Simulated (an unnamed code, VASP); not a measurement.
This is a calculation of FeO2 for VASP 6.6.1.

File INCAR:

```
ALGO = Normal
EDIFF = 1E-7
ENCUT = 520
GGA = PE
ISIF = 2
ISMEAR = -1
ISPIN = 2
LASPH = T
LCHARG = T
LELF = T
LMAXMIX = 4
LORBIT = 11
LREAL = F
LVHAR = T
LWAVE = F
MAGMOM = 3 3 0 0 0 0
NBANDS = 33
NELM = 150
PREC = Accurate
SIGMA = 0.05
```

File KPOINTS:

```
k-points
0
Gamma
  9 9 7
```

File POSCAR:

```
FeO2
1.0
    1.5224340000     -5.5642900000      0.0000000000
    1.5224340000      5.5642900000      0.0000000000
    0.0000000000      0.0000000000      3.8973140000
Fe O
2 4
Direct
    0.6623930000      0.3376070000      0.2500000000
    0.3376070000      0.6623930000      0.7500000000
    0.0522150000      0.9477850000      0.2500000000
    0.9477850000      0.0522150000      0.7500000000
    0.2906990000      0.7093010000      0.2500000000
    0.7093010000      0.2906990000      0.7500000000
```

Potentials or basis: VASP PAW PBE potentials, release 64 (Fe, O).

Run with:

```sh
$ cat potpaw_PBE.64/Fe/POTCAR potpaw_PBE.64/O/POTCAR > POTCAR
$ mpirun -np 1 vasp_std > vasp.out
```

Question: Translate it to the unnamed code. Potentials there: unnamed-code PAW.

Answer: As run (the cutoff follows the program's own potentials):

input.yaml

```yaml
crystal:
  lattice:
    - [1.522434, -5.56429, 0.0]
    - [1.522434, 5.56429, 0.0]
    - [0.0, 0.0, 3.897314]
  atoms:
    - { symbol: Fe, position: [0.662393, 0.337607, 0.25], spin: 3.0 }
    - { symbol: Fe, position: [0.337607, 0.662393, 0.75], spin: 3.0 }
    - { symbol: O, position: [0.052215, 0.947785, 0.25] }
    - { symbol: O, position: [0.947785, 0.052215, 0.75] }
    - { symbol: O, position: [0.290699, 0.709301, 0.25] }
    - { symbol: O, position: [0.709301, 0.290699, 0.75] }
hamiltonian:
  xc: pbe
  pseudopotentials: { kind: paw }
magnetization:
  spin_polarized: true
kpoints:
  mp_grid: { grid: [9, 9, 7] }
scf:
  occupations: { method: fermi_dirac, width: 0.05 }
output:
  forces: true
  stress: true
  eigenvalues: true
```

Potentials or basis: unnamed-code PAW.

Launch:

```sh
$ dft run input.yaml --threads 2 --pin off --max-ram 5120MiB --backend cpu --events-out ev --progress --plain --runs-dir out
```

Both were run:

|  | VASP | unnamed code | unnamed code less VASP |
| --- | --- | --- | --- |
| gap on the k mesh at the Fermi level (eV) | none | none | - |
| pressure (GPa) | -17.5 | -17.2 | +0.31 |
| largest component of the traceless stress (GPa) | 13.78 | 14.58 | +0.797 |
| rms of the force components (eV/Å) | 0.948 | 1.016 | +0.0679 |
| net moment per atom (μB) | 0.92 | 0.97 | +0.053 |
| size of the moment on the site where the two differ most (μB) | 2.56 | 2.47 | -0.095 |

Site moments also hang on the region over which each program counts them. Atom by atom the forces differ by 0.068 eV/Å (rms over components). A gap of «none» marks a metal or a gap that the smearing closes. The functional is the same, so the differences come from potentials, cutoffs and numerics. The two sets of potentials don't hold the same shells in valence.

Caveats: so large a pressure means that the cell lies far from this level's equilibrium, or that cutoff or potentials fall short; semilocal functionals often make such compounds metallic where correlation or magnetic order opens a gap, which also shifts bond lengths; only a ferromagnetic start was run, and an antiferromagnetic order may lie lower in energy; forces of over 1 eV/Å show positions far from the minimum, so gaps and moduli don't describe the material at rest; the pressure holds a Pulay correction of +0.8 GPa for the finite cutoff (unnamed code). With open d or f shells a metallic result of PBE can be an artefact of self-interaction; +U or a hybrid may open a gap.

Time and hardware:

|  | VASP | unnamed code |
| --- | --- | --- |
| wall time | not given | 10 s |
| run on | 1 core | 2 threads |
| processor | Intel Xeon Platinum 8488C (Sapphire Rapids) | AMD EPYC 9R45 (Zen 5) |
| launch command | `mpirun -np 1 vasp_std > vasp.out` | `dft run input.yaml --threads 2 --pin off --max-ram 5120MiB --backend cpu --events-out ev --progress --plain --runs-dir out` |

Each time is that of a single run on a shared host, so it is rough. A run may also have computed things that aren't shown. The unnamed code was a development build.
